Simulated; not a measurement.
# Sn under changes of volume

One of the cells (27.353 Å³/atom); the others are scaled copies at fixed shape and fractional positions:

```
Sn
1.0
    -2.02919    2.02919    1.66076
     2.02919   -2.02919    1.66076
     2.02919    2.02919   -1.66076
Sn
1
Direct
  0.00000 0.00000 0.00000
```

This isn't the form of Sn at room conditions, which is tetragonal (white tin).

```yaml
Program: an electronic-structure code
Functional: r2SCAN
Potentials_or_basis: all-electron LAPW, scalar-relativistic
Cutoff: 166 eV (chosen from the basis error)
Basis_error_allowed: 0.001 eV/atom
k_mesh: 10 × 10 × 10
Occupations: fermi-dirac, width 0.05 eV
Spin: no spin polarisation
```

```tsv
volume (Å³/atom)	energy over the lowest point (meV/atom)	pressure (GPa)
25.712	?	?
26.259	3.77	1.8
26.806	0.00	0.6
27.353	0.12	-0.5
27.901	3.58	-1.4
28.448	9.90	-2.2
28.995	18.80	-2.9
```

What does the run at 25.712 Å³/atom give?

Energy over the lowest point 12.00 meV/atom; pressure 3.1 GPa.

Worked out: A Birch-Murnaghan fit of order 3 (a polynomial in V^(-2/3)) to the other rows has its minimum at 27.06 Å³/atom with B0 = V·E''(V) = 52 GPa and B' = 5.9 at fixed shape and positions, which overstates the stiffness. It gives 11.94 meV/atom at 25.712 Å³/atom, against the run's 12.00, and -dE/dV = 3.1 GPa, against 3.1.

Energies are extrapolated to zero smearing.

Timing: 7 timed runs behind this (r2SCAN single point) took 6.8 to 9.9 s of wall time each (median 8 s), on one thread of AMD EPYC 7R43 (Zen 3). Launch command: `dft run input.yaml --threads 1 --pin off --max-ram 3072MiB --backend cpu --events-out ev --progress --plain --runs-dir out`. The hosts were shared with other jobs. The program was a development build.
